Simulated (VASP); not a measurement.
Runs of VASP 6.6.1 on ZrGeSe. It takes space group P4/nmm (No. 129, tetragonal). The conventional cell has a = 3.690 Å, b = 3.690 Å, c = 8.240 Å, α = 90.00°, β = 90.00°, γ = 90.00°. Zr (site symmetry 4mm) has 5 Se at 2.77 to 2.88 Å and 4 Ge at 2.88 Å as nearest neighbours. Ge (site symmetry -4m2) is surrounded by 4 Ge at 2.61 Å and 4 Zr at 2.88 Å. Around Se (site symmetry 4mm) lie 5 Zr at 2.77 to 2.88 Å. 

```tsv
task	level	potentials or basis	spin	cell	k mesh	cutoff (eV)	k mesh for the DOS	occupations for the DOS	pressure (GPa)	largest force (eV/Å)
relaxation of cell and atoms	PBEsol	VASP PAW PBE potentials, release 64 (Zr_sv, Ge_d, Se)	off	relaxed	10 × 10 × 6	600	-	-	0.0	-
band structure	PBE	VASP PAW PBE potentials, release 64 (Zr_sv, Ge_d, Se)	off	as given	10 × 10 × 6	520	-	-	4.7	-
band structure	LDA	VASP PAW LDA potentials, release 64 (Zr_sv, Ge_d, Se)	off	as given	10 × 10 × 6	520	-	-	-2.6	0.04
band structure	PBE	VASP PAW PBE potentials, release 64 (Zr_sv, Ge_d, Se)	SOC, no magnetisation	as given	6 × 6 × 4	520	-	-	4.7	0.04
band structure	r2SCAN	VASP PAW PBE potentials, release 64 (Zr_sv, Ge_d, Se)	off	as given	10 × 10 × 6	520	-	-	3.6	(a)
```

Alike in all rows: smearing methfessel-paxton 0.1 eV.

Problem. Estimate the missing entries.

Solution. (a) 0.10.

Caveats: the PAW data sets were made with another functional, which shifts forces and pressure a little (some runs).

Wall time of the runs with 6 atoms in the input: PBE band structure, 3.8 min; LDA band structure, 3.9 min; PBEsol cell relaxation, 9.2 min; r2SCAN band structure, 14 min; PBE band structure with spin-orbit coupling, 16 min. They ran on 2 MPI ranks of Intel Xeon 6975P-C (Granite Rapids). Launch command of the longest: `mpirun -np 2 vasp_ncl > vasp.out`. Each time covers all that its run computed. The hosts were shared with other jobs, which can slow a run.
